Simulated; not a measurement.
# How SiO2 stores the work of compression

The calculation used an electronic-structure code, DFT LDA, scalar-relativistic, plane waves, PAW. Settings: 420 eV cutoff, 6×6×6 k-mesh, Gaussian smearing of 0.02 eV, no spin polarisation.

Reference structure (relaxed):

```yaml
crystal:
  lattice:
    - [-4.89465, 4.26668, 2.54552]
    - [4.89465, -4.26668, 2.54552]
    - [4.89465, 4.26668, -2.54552]
  atoms:
    - { symbol: Si, position: [0.84986, 0.59197, 0.44111] }
    - { symbol: Si, position: [0.15086, 0.40875, 0.55889] }
    - { symbol: Si, position: [0.84986, 0.90875, 0.75789] }
    - { symbol: Si, position: [0.15086, 0.09197, 0.24211] }
    - { symbol: O, position: [0.92410, 0.76797, 0.27158] }
    - { symbol: O, position: [0.06123, 0.06123, 0.00000] }
    - { symbol: O, position: [0.49639, 0.26797, 0.34387] }
    - { symbol: O, position: [0.49639, 0.65252, 0.72842] }
    - { symbol: O, position: [0.12452, 0.27298, 0.35154] }
    - { symbol: O, position: [0.92144, 0.77298, 0.64846] }
    - { symbol: O, position: [0.06123, 0.56123, 0.50000] }
    - { symbol: O, position: [0.92410, 0.15252, 0.65613] }
```

Cell and atoms were relaxed at each target pressure within the start's symmetry (Ima2), at zero temperature; other phases can be more stable under pressure. H = E + PV with P the target; E is the free energy at the smearing used, whose derivative the pressure is, per atom and counted from zero pressure. The mesh named is that at zero pressure; some other pressures ran on another.

```csv
P (GPa),V (Å³/atom),E − E0 (meV),H − H0 (meV)
0,17.720,0.0,0.0
1,17.008,2.0,108.2
4,14.436,39.9,400.3
12,10.076,225.3,979.9
25,8.841,359.9,1739.5
```

Q: Thermodynamics gives dH/dP = V along a relaxed path. Integrate V over P by the trapezoid rule and compare with the computed enthalpies.

A: With 1 eV/Å³ = 160.22 GPa, each step adds the mean volume times ΔP / 160.22:
```json
{"P (GPa)": "1", "∫V dP (meV)": "108.4", "H − H0 (meV)": "108.2", "difference (meV)": "0.2"}
{"P (GPa)": "4", "∫V dP (meV)": "402.8", "H − H0 (meV)": "400.3", "difference (meV)": "2.4"}
{"P (GPa)": "12", "∫V dP (meV)": "1014.7", "H − H0 (meV)": "979.9", "difference (meV)": "34.8"}
{"P (GPa)": "25", "∫V dP (meV)": "1782.2", "H − H0 (meV)": "1739.5", "difference (meV)": "42.7"}
```

V(P) curves upward, so the trapezoid rule runs high; integrating a smooth curve through the same points puts that excess at about 48.5 meV at 25 GPa, against the 42.7 meV found. What is left comes from the shape of V(P) between points this far apart, and from the mesh, the smearing and the stress tolerance.

Q: At 25 GPa, how much of the enthalpy change is stored energy and how much is the PV term?

A: E rises by 360 meV/atom and PV is 25 × 8.841 / 160.22 = 1380 meV/atom, so PV makes 79 % of ΔH. So between rival structures at high pressure a small difference in volume can outweigh the difference in energy: 1 % of this volume is worth 13.8 meV/atom at this pressure.

Q: What bulk modulus do the lowest pressures give?

A: From the pressures that the runs reached, -1.03 GPa (18.514 Å³) and 0.96 GPa (17.008 Å³), B = −ΔP/Δln V = 1.99 / 0.0849 = 23 GPa, a mean over that range. Where layers or molecules are held by dispersion forces, this functional describes the zero-pressure volume and B poorly.

Q: The gap is 5.602 eV at -1.03 GPa and 5.722 eV at 0.96 GPa. What pressure coefficient and volume deformation potential follow?

A: dE_g/dP = 60.3 meV/GPa, and a_V = dE_g/d ln V = −B dE_g/dP = -1.42 eV. If the edges move to other points of the zone within the range, this is a mean of two slopes. Gaps are Kohn–Sham gaps over the whole zone.

This form isn't the usual stable structure of the compound.

Cost: 6 runs of about 61 core-minutes in all, on Arm Neoverse V1 (shared hosts).